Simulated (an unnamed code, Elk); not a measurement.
**Do two all-electron codes agree on HgPt?**

```
Hg Pt
1.0
     3.02366    0.00000    0.00000
     0.00000    3.02366    0.00000
     0.00000    0.00000    3.98766
Hg Pt
1 1
Direct
  0.00000 0.00000 0.00000
  0.50000 0.50000 0.50000
```

Atoms are numbered in the order listed.

The cell is the one relaxed in the Materials Project (mp-623), not relaxed further here; entries there can be hypothetical.

No spin–orbit coupling, which matters for the heavy atoms here.

All numbers are computed: DFT, PBE, all-electron LAPW, scalar-relativistic (unnamed code); DFT, PBE, all-electron APW+lo, Dirac cores, scalar-relativistic bands (Elk 11.2.3 with local patches).

For LAPW: a Γ-centred 12×12×9 k mesh, Fermi–Dirac smearing of 0.05 eV, basis error target 1 meV/atom, no spin polarisation. Elk uses a Γ-centred 11×11×8 k mesh, Fermi–Dirac smearing of 0.0816 eV, R·Kmax = 8 on the mean sphere radius, lmax = 10.

Levels are in eV from the Fermi level of each run, named by the unnamed code's filling and matched by band index.

Question: Give the gap or its absence and band levels at some symmetry points as each program finds them.

Answer: Gap: none: bands cross the Fermi level, a metal.
| quantity | unnamed code | Elk | difference |
| --- | --- | --- | --- |
| third level below zero at R (0.000, 0.500, 0.500) | -1.080 | -1.088 | -0.008 |
| highest filled level at R (0.000, 0.500, 0.500) | -0.861 | -0.886 | -0.025 |
| lowest empty level at R (0.000, 0.500, 0.500) | 2.268 | 2.249 | -0.019 |
| third level below zero at A (0.500, 0.500, 0.500) | -3.929 | -3.953 | -0.024 |
| highest filled level at A (0.500, 0.500, 0.500) | -1.535 | -1.556 | -0.021 |
| lowest empty level at A (0.500, 0.500, 0.500) | 0.057 | 0.053 | -0.004 |
| third empty level at A (0.500, 0.500, 0.500) | 4.871 | 4.877 | +0.006 |
| third level below zero at X (0.000, 0.500, 0.000) | -3.331 | -3.354 | -0.023 |
| highest filled level at X (0.000, 0.500, 0.000) | -1.493 | -1.506 | -0.013 |
| lowest empty level at X (0.000, 0.500, 0.000) | 0.840 | 0.828 | -0.012 |

Question: How closely do the listed levels (all under 8 eV) agree, and where least?

Answer: On average within 15 meV; the largest difference is 25 meV, for the highest filled level at R (0.000, 0.500, 0.500). Mesh, smearing or basis can differ between the runs, so the differences give a measure of numerical error and don't rank the programs.

Wall time with 2 atoms in the input: unnamed code, 43 s on one thread of Intel Xeon 6975P-C (Granite Rapids). Time covers all that its run computed. Some hosts were shared with other jobs. The unnamed code was a development build.
